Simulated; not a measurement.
CaF2 with a Ca vacancy — gradients around a point defect

Defect: a Ca vacancy, cell charge -2, 23 atoms; a supercell of CaF2 (fluorite type, Fm-3m) built from a refined structure from the COD, with the ions relaxed around the defect (PBE).

Space group Fm-3m (No. 225); a = 10.9240 Å.

```
site  Wyckoff  site symmetry       x       y       z
 Ca1      24d           m.mm  0.2500  0.2500  0.0000
 Ca7       4b           m-3m  0.5000  0.5000  0.5000
  F8      32f            .3m  0.1362  0.1362  0.1362
 F11      32f            .3m  0.6213  0.3787  0.3787
```

One atom of each set is listed; the run and its k-mesh use a cell of 23 atoms with edges of 7.72, 7.72, 7.72 Å.

The vacancy sits at fractional position (0.0000, 0.0000, 0.0000).

The numbers come from a DFT calculation (PBE, plane waves and PAW, scalar-relativistic, 420 eV cutoff, Γ-centred 3×3×3 k-points, Fermi–Dirac smearing 0.01 eV, cell charge -2).

C_Q = eQV_zz/h, which is 24.18 MHz for Q = 1 b and V_zz = 10²¹ V/m²; η = (V_xx − V_yy)/V_zz.

Moments used: Q(43Ca) = -40.80 mb. A dash for C_Q marks nuclei without such a moment.

(1) List the sites by distance from the defect with their parameters.

## Answers

(1) The run is not spin-polarised.

| site | atoms alike | distance (Å) | to the next image (Å) | V_zz (10²¹ V/m²) | η | C_Q (MHz) |
| --- | --- | --- | --- | --- | --- | --- |
| F8 | 8 | 2.58 | 5.81 | -2.25 | 0.00 | – |
| Ca1 | 6 | 3.86 | 3.86 | 1.86 | 0.37 | -1.84 |
| F11 | 8 | 4.54 | 4.54 | -0.67 | 0.00 | – |
| Ca7 | 1 | 5.46 | 5.46 | 0.00 | – | 0 |

In the pure host every site is cubic and has no gradient, so all of these come from the defect and its images.

The defect repeats with the cell of 23 atoms, so it feels its images. Ca1, F11 and Ca7 lie about as near to a second image as to the first, so V_zz and η there (zeros too) aren't those beside a lone defect. A uniform background compensates the cell's charge.

The relaxation (4 steps) took 49 s of wall time (49 s of CPU time) and 0.61 GiB at its peak, on 1 thread of Arm Neoverse V1 (aarch64; 8 cores open to the job, memory cap 2.5 GiB, no GPU), a shared host with a load of 0.3 a core.
